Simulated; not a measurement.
Relaxing Sc2InNi2

Level of theory: DFT PBE, scalar-relativistic, plane waves, PAW.

The start is a database structure of Sc2InNi2, space group P4/mbm (No. 127).

The final relaxation ran on this input, with the default PAW datasets:

```yaml
crystal:
  lattice:
    - [7.13601111, 0.0, 0.0]
    - [0.0, 7.13601111, 0.0]
    - [0.0, 0.0, 3.33038596]
  atoms:
    - { symbol: Sc, position: [0.17191579, 0.67191579, 0.5] }
    - { symbol: Sc, position: [0.32808421, 0.17191579, 0.5] }
    - { symbol: Sc, position: [0.67191579, 0.82808421, 0.5] }
    - { symbol: Sc, position: [0.82808421, 0.32808421, 0.5] }
    - { symbol: In, position: [0.0, 0.0, 0.0] }
    - { symbol: In, position: [0.5, 0.5, 0.0] }
    - { symbol: Ni, position: [0.37837362, 0.87837362, 0.0] }
    - { symbol: Ni, position: [0.12162638, 0.37837362, 0.0] }
    - { symbol: Ni, position: [0.87837362, 0.62162638, 0.0] }
    - { symbol: Ni, position: [0.62162638, 0.12162638, 0.0] }
basis:
  ecutwfc: 420
kpoints:
  mp_grid: { grid: [6, 6, 12] }
hamiltonian:
  xc: pbe
scf:
  occupations: { method: gaussian, width: 0.1 }
output:
  forces: true
  stress: true
  eigenvalues: true
relax:
  adjacent_minimum: "off"
  f_tol: 0.01
  max_steps: 80
  cell: { stress_tol: 0.05 }
```

Launched as:

```bash
dft run input.yaml --threads 1 --pin off --max-ram 2560MiB --backend cpu --events-out ev --progress --plain --runs-dir out
```

Time: 3.9 min on 1 thread of Intel(R) Xeon(R) 6975P-C (Granite Rapids) (shared host), peak memory 1 GiB.

End of the output:

```
SCF converged after 6 iterations
Free energy (F): -43103.137113 eV
Harris-Foulkes:  -43103.137113 eV  (|F-HF|=2.18e-11)
Internal energy: -43103.111411 eV  (E = F + TS)
E sigma→0 (E₀):  -43103.124262 eV
Entropy (-TS):   -0.025702 eV (-2.570 meV/atom)
Fermi energy:    13.135144 eV
--- Per-component energies (eV) ---
  E_band       = -1949.660456
  E_kinetic    = 2675.352509
  E_local      = -22602.195176  (includes V_loc(G=0)·N_el)
  E_nonlocal   = 3612.759009
  E_hartree    = 9358.897511
  E_xc         = -1191.579484
  E_vxc        = -1158.604798  (∫ρ·V_xc dr)
  E_paw        = -18661.823364  (= ΣΔE_a)
  E_vpaw       = -3194.768863  (= ΣTr[D̂ρ^β])
  E_aug_tail   = 0.002055  (compensation charges beyond the density's cutoff)
  E_ewald      = -16294.524472
  E_smearing   = -0.025702  (= −TS)
  E_closure    = 0.000000  (closes the sum)
  Σ components = -43103.137113   (vs F -43103.137113, Δ=0.00e0)
--- Forces (eV/Å), atoms counted from 1 ---
  atom   1  Sc    -0.00022814    -0.00022814     0.00000000
  atom   2  Sc     0.00022814    -0.00022814     0.00000000
  atom   3  Sc    -0.00022814     0.00022814     0.00000000
  atom   4  Sc     0.00022814     0.00022814     0.00000000
  atom   5  In     0.00000000     0.00000000     0.00000000
  atom   6  In     0.00000000     0.00000000     0.00000000
  atom   7  Ni     0.00000766     0.00000766     0.00000000
  atom   8  Ni    -0.00000766     0.00000766     0.00000000
  atom   9  Ni     0.00000766    -0.00000766     0.00000000
  atom  10  Ni    -0.00000766    -0.00000766     0.00000000
  max |Σ_I F_I| component: 4.51e-17 eV/Å
--- Stress (GPa, compression-positive) ---
       -0.003622       0.000000       0.000000
        0.000000      -0.003622       0.000000
        0.000000       0.000000      -0.005145
  P = ⅓ Tr σ = -0.0041 GPa (-0.041 kbar)
--- Relaxed structure (5 steps of the walk, 5 accepted, 1 SCFs on fresh bases) ---
  F+E_penalty+E_count = -43103.13711303 eV   max|allowed force component| = 2.281e-4 eV/Å   (the final SCF, on the basis selected at the relaxed cell)
  cell:  # Å, volume = 172.6304 Å³
    - [7.206441, 0.000000, 0.0]
    - [0.000000, 7.206441, 0.0]
    - [0.0, 0.0, 3.324112]
  atoms:
    - { symbol: Sc, position: [0.170086, 0.670086, 0.5] }
    - { symbol: Sc, position: [0.329914, 0.170086, 0.5] }
    - { symbol: Sc, position: [0.670086, 0.829914, 0.5] }
    - { symbol: Sc, position: [0.829914, 0.329914, 0.5] }
    - { symbol: In, position: [0.000000, 0.000000, 0.0] }
    - { symbol: In, position: [0.5, 0.5, 0.0] }
    - { symbol: Ni, position: [0.376885, 0.876885, 0.0] }
    - { symbol: Ni, position: [0.123115, 0.376885, 0.0] }
    - { symbol: Ni, position: [0.876885, 0.623115, 0.0] }
    - { symbol: Ni, position: [0.623115, 0.123115, 0.0] }
```

Absolute energies hang on the potentials; compare differences alone.

The result has space group P4/mbm (No. 127). Sc is coordinated by 6 Ni at 2.68–2.71 Å (next In at 3.15 Å); In has 4 Ni at 2.86 Å, 8 Sc at 3.15 Å and 2 In at 3.32 Å; around Ni lie 1 Ni at 2.51 Å, 6 Sc at 2.68–2.71 Å and 2 In at 2.86 Å (next Ni at 3.32 Å).

Against the elements it lies at -0.53 eV/atom. Energies over the elements count from the elements' standard structures at the same level, with no empirical corrections.

For metals, differences of a few meV/atom aren't resolved.

Symmetry constrained the relaxation, so the result can be a saddle point.